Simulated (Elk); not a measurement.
**Polar Kerr spectrum of EuN (Fm-3m)**

```
Eu N
1.0
     0.00000    2.50700    2.50700
     2.50700    0.00000    2.50700
     2.50700    2.50700    0.00000
Eu N
1 1
Direct
  0.00000 0.00000 0.00000
  0.50000 0.50000 0.50000
```

Geometry: a structure as deposited in COD; nothing is relaxed.

Functional, mesh and filling: LDA, 10×10×10 k mesh, Fermi–Dirac smearing of 0.05 eV. Elk is version 11.2.3 with local patches, all-electron APW+lo. Site moments are integrated in spheres about the atoms. Seed fields start moments on Eu1↑, N2↓.

Spin–orbit coupling is on, with moments along z. The ground state is converged again, to looser thresholds, on a 15×15×15 mesh, where the moments are read and the optical conductivity of independent particles is summed with a Lorentzian width of 0.4 eV and a Drude term of the same width. θ + iε = −σxy/(σxx √(1 + 4πiσxx/ω)) for light along z, polarised along x, and the spin magnetisation along +z, which has the majority spins' angular momentum along −z.

```csv
ħω (eV),rotation θ (°),ellipticity ε (°),Re σxx (10¹⁵ s⁻¹),ω Im σxy (10³⁰ s⁻²)
0.30,-0.156,+0.026,3.09,+0.036
0.60,-0.133,-0.122,2.20,+0.033
0.90,+0.024,-0.158,1.72,+0.001
1.20,+0.206,-0.042,1.56,-0.026
1.50,+0.178,+0.165,1.65,-0.048
1.80,+0.126,+0.249,1.76,-0.065
2.10,+0.064,+0.323,1.72,-0.075
2.39,+0.122,+0.358,1.64,-0.095
2.69,+0.090,+0.788,1.61,-0.208
2.99,-0.528,+0.970,1.58,-0.241
3.29,-0.953,+0.506,1.57,-0.148
3.59,-0.829,+0.172,1.63,-0.093
3.89,-0.786,+0.108,1.74,-0.111
4.19,-0.838,+0.018,1.88,-0.114
4.49,-0.869,-0.151,2.10,-0.030
4.79,-0.836,-0.351,2.36,+0.171
5.09,-0.693,-0.491,2.57,+0.386
5.39,-0.612,-0.569,2.76,+0.551
5.69,-0.481,-0.727,2.89,+0.809
5.99,-0.212,-0.790,2.99,+0.962
6.29,+0.011,-0.693,3.12,+0.934
6.59,+0.172,-0.549,3.32,+0.848
6.88,+0.233,-0.328,3.60,+0.586
```

Problem. What spin and orbital moments go with this spectrum?

Solution. Site moments (μB): Eu1 6.23, N2 -0.32. Cell moment 5.96 μB. Orbital moments in the spheres (μB, signed like the spin moments): Eu1 -0.671, N2 +0.006.

Elk makes no search for lower states. An unnamed-code run of the same cell ends with similar spin moments, but no second code checked the orbital moments or the optical spectrum, which moves with the basis, the empty states and the mesh. Without U a semilocal functional puts the f levels too near the Fermi level, which can change moments and the order of magnetic states; site and cell moments are spin moments. With open f shells a run can end in a state that isn't the lowest. Elk adds the coupling by second variation, which makes splittings of heavy p states low. The magnetic state is the one that this cell and start allow. It needn't be the compound's measured order, which may need a larger cell or be absent.

Run time: the Elk run behind this (2 atoms in its input) needed 5.7 min on 2 threads of Arm Neoverse V1. The command was `OMP_NUM_THREADS=2 elk`. The host was shared with other jobs, which can slow a run.
